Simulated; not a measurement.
**Density of states of TiRh**

```
Ti Rh
1.0
     2.98800    0.00000    0.00000
     0.00000    2.98800    0.00000
     0.00000    0.00000    3.35000
Ti Rh
1 1
Cartesian
  1.4940 1.4940 1.6750
  0.0000 0.0000 0.0000
```

The conventional cell has a = 2.988 Å, b = 2.988 Å, c = 3.350 Å, α = 90.00°, β = 90.00°, γ = 90.00°. Around Ti (atom 1) lie 8 Rh at 2.70 Å and 4 Ti at 2.99 Å. Rh (atom 2) has 8 Ti at 2.70 Å and 4 Rh at 2.99 Å as nearest neighbours.

The cell is COD entry 1523124, as deposited and not checked against the literature; nothing was relaxed.

Spin polarisation is left out, and whether a magnetic state lies lower isn't shown here.

The calculation used DFT, PBE, all-electron LAPW, scalar-relativistic.

The runs use a Γ-centred 14×14×12 k mesh, Fermi–Dirac smearing of 0.05 eV, basis error target 0.25 meV/atom, no spin polarisation.

States per eV and cell, averaged over 0.4 eV, from -7.4 to 0.4 eV, with energies (bin centres) from the Fermi level; empty bins are left out. The partial columns, the largest 4 alone, are projections on Löwdin-orthogonalised atomic shells (those that the program's projection atoms carry: the occupied ones and, for some elements, an empty d or f shell; other empty shells have no column), summed over atoms of an element. Weights on diffuse s and p shells depend on that basis and aren't pure angular character.

```tsv
E (eV)	total	Rh 4d	Ti 3d	Rh 5s	Ti 4s
-7.3	0.04	0.00	0.00	0.02	0.02
-6.9	0.11	0.00	0.00	0.05	0.05
-6.5	0.17	0.00	0.00	0.07	0.07
-6.1	0.23	0.01	0.00	0.10	0.09
-5.7	0.32	0.03	0.01	0.14	0.12
-5.3	0.62	0.18	0.05	0.20	0.16
-4.9	2.34	1.29	0.39	0.35	0.27
-4.5	3.43	2.30	0.59	0.25	0.25
-4.1	3.38	2.45	0.64	0.10	0.16
-3.7	3.54	2.74	0.61	0.08	0.06
-3.3	3.05	2.39	0.52	0.07	0.02
-2.9	3.49	2.73	0.57	0.11	0.04
-2.5	3.59	2.78	0.56	0.12	0.07
-2.1	2.49	1.71	0.45	0.12	0.13
-1.7	1.58	0.84	0.45	0.08	0.14
-1.3	0.88	0.25	0.38	0.06	0.12
-0.9	0.81	0.30	0.32	0.06	0.07
-0.5	1.08	0.33	0.56	0.06	0.06
-0.1	2.16	0.57	1.38	0.04	0.08
0.3	3.51	0.89	2.42	0.05	0.05
```

(1) Which of the resolved shells contributes most within 0.3 eV of the Fermi level?

(2) Where is the centre of the filled Rh 4d states between -14 eV and the top of the filled states?

Results:

(1) Ti 3d, with 66 % of all states there; Rh 4d follows with 26 %.

(2) -3.18 eV from the Fermi level.

The run behind this (2 atoms in its input) took 63 s of wall time on one thread (processor not recorded). The program was a development build.
